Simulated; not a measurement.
MgS (Niningerite):

```xyz
2
Lattice="0.0000 2.6016 2.6016 2.6016 0.0000 2.6016 2.6016 2.6016 0.0000" Properties=species:S:1:pos:R:3 pbc="T T T"
S     2.6016    2.6016    2.6016
Mg    0.0000    0.0000    0.0000
```

Program: an electronic-structure code. Alike in all runs: task band structure; potentials or basis all-electron LAPW, scalar-relativistic; no spin polarisation; cell as given; k mesh 9 × 9 × 9; cutoff (eV) 184; smearing fermi-dirac 0.05 eV; basis error allowed 0.001 eV/atom.

Task: Order these runs on this cell by their band gap on the k mesh, lowest first.
A. level LDA
B. level r2SCAN
C. level PBE

Result: A (2.69 eV), C (2.92 eV), B (3.59 eV).

Caveats: the mesh misses the band edges, which the band path finds closer together.

Time and hardware: 3 timed runs behind this (inputs of 2 atoms) needed 6.7 to 8.3 s of wall time each, on one thread of Arm Neoverse V1. The hosts were shared, and the program was a development build.
